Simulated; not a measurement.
Runs of the program on LuSb. The structure is cubic, space group Fm-3m (No. 225). Conventional cell: a = 6.079 Å, b = 6.079 Å, c = 6.079 Å, α = 90.00°, β = 90.00°, γ = 90.00°. Around Lu (site symmetry m-3m) lie 6 Sb at 3.04 Å. Sb (site symmetry m-3m) has 6 Lu at 3.04 Å as nearest neighbours. The cell is a database's computed one.

```csv
task,level,potentials or basis,spin,cell,k mesh,cutoff (eV),smearing,basis error allowed,gap on the mesh (eV),pressure (GPa),relaxed volume (Å³/atom)
single point,PBE,"all-electron LAPW, scalar-relativistic",off,as given,8 × 8 × 8,221,gaussian 0.023 eV,0.001 eV/atom,none,0.5,-
single point,PBE,"all-electron LAPW, scalar-relativistic",off,as given,8 × 8 × 8,221,gaussian 0.029 eV,0.001 eV/atom,none,0.5,-
single point,PBE,"all-electron LAPW, scalar-relativistic",off,as given,8 × 8 × 8,221,gaussian 0.012 eV,0.001 eV/atom,none,0.5,-
band structure,PBEsol,"all-electron LAPW, scalar-relativistic",off,as given,8 × 8 × 8,221,fermi-dirac 0.05 eV,0.001 eV/atom,-,(a),-
relaxation of cell and atoms,LDA,"all-electron LAPW, scalar-relativistic",off,relaxed,8 × 8 × 8,-,fermi-dirac 0.05 eV,0.001 eV/atom,-,0.0,26.09
single point,PBE,"all-electron LAPW, scalar-relativistic",off,as given,8 × 8 × 8,221,gaussian 0.026 eV,0.001 eV/atom,none,0.5,-
relaxation of cell and atoms,RPBE+D4,"all-electron LAPW, scalar-relativistic",off,relaxed,8 × 8 × 8,-,fermi-dirac 0.05 eV,0.001 eV/atom,-,0.0,27.42
band structure,PBEsol,"all-electron LAPW, relativistic spinors","SOC, no magnetisation",as given,6 × 6 × 6,221,fermi-dirac 0.05 eV,0.001 eV/atom,-,(b),-
single point,PBE,"all-electron LAPW, scalar-relativistic",off,as given,8 × 8 × 8,221,gaussian 0.019 eV,0.001 eV/atom,none,0.5,-
single point,PBE,"all-electron LAPW, scalar-relativistic",off,as given,5 × 5 × 5,193,fermi-dirac 0.03 eV,0.003 eV/atom,none,0.6,-
single point,PBE,"all-electron LAPW, scalar-relativistic",off,as given,8 × 8 × 8,221,gaussian 0.017 eV,0.001 eV/atom,none,0.5,-
band structure,LDA,"all-electron LAPW, relativistic spinors","SOC, no magnetisation",as given,6 × 6 × 6,221,fermi-dirac 0.05 eV,0.001 eV/atom,-,-5.0,-
```

Task: Fill in the values left out.

Result: (a) -2.5; (b) -2.8.

Caveats: the k mesh is thin for a metal, which can move the energy by tens of meV per atom (some runs); spin-orbit coupling is left out, which moves the levels of the heavy elements (some runs).

A k mesh can miss the band edges, and rows without SOC leave out spin-orbit coupling on Lu, Sb.

A gap of «none» marks a metal or a gap under the smearing width.

Wall times with 2 atoms in the input: PBE single point (7 runs), 4 to 19 s each; PBEsol band structure, 19 s; RPBE+D4 cell relaxation, 30 s; LDA cell relaxation, 67 s; PBEsol band structure with spin-orbit coupling, 1.9 min; LDA band structure with spin-orbit coupling, 3 min. They ran on one thread of various Arm Neoverse processors. Launch command: `dft run input.yaml --threads 1 --pin off --max-ram 3072MiB --backend cpu --events-out ev --progress --plain --runs-dir out`. The times give a sense of scale, and aren't a controlled comparison. The hosts were shared with other jobs. The program was a development build.
